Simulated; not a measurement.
Crystal: FeI2.

```
I Fe
1.0
     4.04000    0.00000    0.00000
    -2.02000    3.49874    0.00000
     0.00000    0.00000    6.75000
I Fe
2 1
Direct
  0.66667 0.33333 0.75000
  0.33333 0.66667 0.25000
  0.00000 0.00000 0.00000
```

* Program: an electronic-structure code
* Task: relaxation of cell and atoms
* Functional: PBEsol
* Potentials or basis: built-in PAW
* Cutoff: 420 eV (not typed: the program's choice for these potentials)
* k mesh: 8 × 8 × 4
* Occupations: fermi-dirac, width 0.05 eV
* Spin: collinear spin, ferromagnetic start
* Starting moments: [0.0, 0.0, 3.0] μB
* Hubbard terms: Fe d U = 5 eV

At the start: volume 31.80 Å³/atom.

**Question.** How do energy, volume and symmetry change on relaxing?

**Answer.** It ends after 11 steps and the volume is 32.67 Å³/atom (+2.7 %); space group C2/m (No. 12, to 0.05 Å); moment 4.00 μB per cell.

The path:
```
step  energy change (eV)  largest force (eV/Å)  volume (Å³)
   1              0.0000                0.4230        95.41
   2             -0.0316                0.0434        97.02
   3             -0.0325                0.0010        97.86
   4             -0.0325                0.0006        98.16
   5             -0.0331                0.0006        98.16
   6             -0.0681                0.0069        98.16
   7             -0.0692                0.0185        97.85
   8             -0.0694                0.0194        97.96
   9             -0.0694                0.0081        98.00
  10             -0.0694                0.0081        98.00
  11             -0.0694                0.0081        98.00
```

Final structure:
```
I Fe
1.0
     4.05930    0.02539   -0.00293
    -2.00766    3.47737    0.00000
    -0.00490   -0.00283    6.91769
I Fe
2 1
Direct
  0.66624 0.33312 0.76577
  0.33376 0.66688 0.23423
  0.00000 0.00000 0.00000
```

Caveat: the magnetic or orbital state may not be the lowest; the plane-wave basis is chosen anew once the cell has moved, so the energies of steps on either side of that aren't comparable; this functional lacks dispersion, which binds the layers, so the pressure and a relaxed spacing across them are unreliable; the PAW data sets come from PBE, with cores solved anew for the run's functional, which leaves a small shift of forces and pressure.

Timing: the PBEsol+U cell relaxation behind this (3 atoms in its input) took 4.5 min (wall time) on 2 threads of Intel Xeon 6975P-C (Granite Rapids), with a peak memory of 2.1 GiB. Launch command: `dft run input.yaml --threads 2 --pin off --max-ram 5632MiB --backend cpu --events-out ev --progress --plain --runs-dir out`. The host was shared, and the program was a development build.
